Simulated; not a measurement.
SbAs, 2 atoms in the cell. Symmetry: R-3m, No. 166, trigonal system. The conventional cell has a = 4.026 Å, b = 4.026 Å, c = 10.837 Å, α = 90.00°, β = 90.00°, γ = 120.00°. Sb (site symmetry -3m) has 6 As at 2.94 Å as nearest neighbours. Around As (site symmetry -3m) lie 6 Sb at 2.94 Å. Measurements of this composition are mostly on another form, of space group No. 160. The cell isn't the ideal one: another cell of the same crystal, with 2 atoms.

```yaml
Program: an electronic-structure code
Task: single point
Functional: PBEsol
Potentials_or_basis: built-in PAW
Cutoff: "420 eV (not typed: the program's choice for these potentials)"
k_mesh: 8 × 8 × 8
Occupations: gaussian, width 0.1 eV
Spin: no spin polarisation
```

Potentials or basis: built-in PAW.

Launch:

```sh
$ dft run input.yaml --threads 2 --pin off --max-ram 5632MiB --backend cpu --events-out ev --progress --plain --runs-dir out
```

Hardware: 2 threads of Intel(R) Xeon(R) Processor @ 2.50GHz (Skylake/Cascade Lake), with other jobs on the host.

Q: How long does it take, and how much memory?

A: It took 4.8 s on 2 threads of Intel(R) Xeon(R) Processor @ 2.50GHz (Skylake/Cascade Lake) (shared host), peak memory 0.39 GiB. Counts: scf iterations 7, plane waves 1003, k points 65, bands 19.
